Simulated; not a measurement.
Relax this structure to zero stress and force, keeping its symmetry:

```xyz
6
Lattice="0.0000 3.7900 3.7900 3.7900 0.0000 3.7900 3.7900 3.7900 0.0000" Properties=species:S:1:pos:R:3 pbc="T T T"
Zr    3.7900    3.7900    3.7900
Zr    5.6850    5.6850    5.6850
Mo    0.9475    0.9475    0.9475
Mo    0.9475    2.8425    2.8425
Mo    2.8425    2.8425    0.9475
Mo    2.8425    0.9475    2.8425
```

Method: DFT PBE, scalar-relativistic, plane waves, PAW.

Settings: cutoff 420 eV, Γ-centred mesh 8×8×8 on the computed 6-atom cell, Gaussian smearing of 0.10 eV; no spin polarisation.

What does it relax to?

The volume rises by 0.21 Å³/atom to 18.35 Å³/atom, and the energy falls by 1.4 meV/atom. Final structure:
```xyz
6
Lattice="0.0000 3.8043 3.8043 3.8043 0.0000 3.8043 3.8043 3.8043 0.0000" Properties=species:S:1:pos:R:3 pbc="T T T"
Zr    3.8043    3.8043    3.8043
Zr    5.7065    5.7065    5.7065
Mo    0.9511    0.9511    0.9511
Mo    0.9511    2.8532    2.8532
Mo    2.8532    2.8532    0.9511
Mo    2.8532    0.9511    2.8532
```

Cost: 1 run of about 0.8 core-minutes, on Arm Neoverse V1 (shared hosts).